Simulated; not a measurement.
# Barrier of one jump, Ag in Si

Level of theory: DFT PBEsol, scalar-relativistic, plane waves, PAW. Settings: 420 eV cutoff, 3×3×3 k-mesh, Gaussian smearing of 0.02 eV, no spin polarisation.

Host crystal, relaxed:

```yaml
crystal:
  lattice:
    - [0.00000, 2.71692, 2.71692]
    - [2.71692, 0.00000, 2.71692]
    - [2.71692, 2.71692, 0.00000]
  atoms:
    - { symbol: Si, position: [0.75000, 0.75000, 0.75000] }
    - { symbol: Si, position: [0.50000, 0.50000, 0.50000] }
```

In a supercell of 16 host sites with charge +1, interstitial Ag hops to an equivalent place, moving 2.24 Å between the relaxed ends. Climbing-image nudged elastic band at fixed cell with images 0 (start) to 4 (end), the path measured over all atoms, converged to 0.05 eV/Å; the order of the saddle wasn't checked, and the small cell leaves errors of about a tenth of an eV.

Supercell rows in host cell vectors: 0 -2 2; 0 0 2; -2 0 2. Ag was set at (0.000, 0.000, 0.000) of the host cell.

At the relaxed start Ag has 1 Si at 2.42 Å, 1 Si at 2.43 Å, 1 Si at 2.45 Å, 1 Si at 2.46 Å, 1 Si at 2.65 Å, 1 Si at 2.69 Å, 1 Si at 2.72 Å, 1 Si at 2.81 Å, 1 Si at 2.85 Å, 1 Si at 2.91 Å.

How high is the barrier, and where does the atom pass?

0.12 eV at image 2, where Ag has 2 Si at 2.43 Å, 4 Si at 2.44 Å, 1 Si at 3.19 Å, 1 Si at 3.20 Å.

Cost: 1 run of about 8.5 core-minutes, on Arm Neoverse V1 (shared hosts).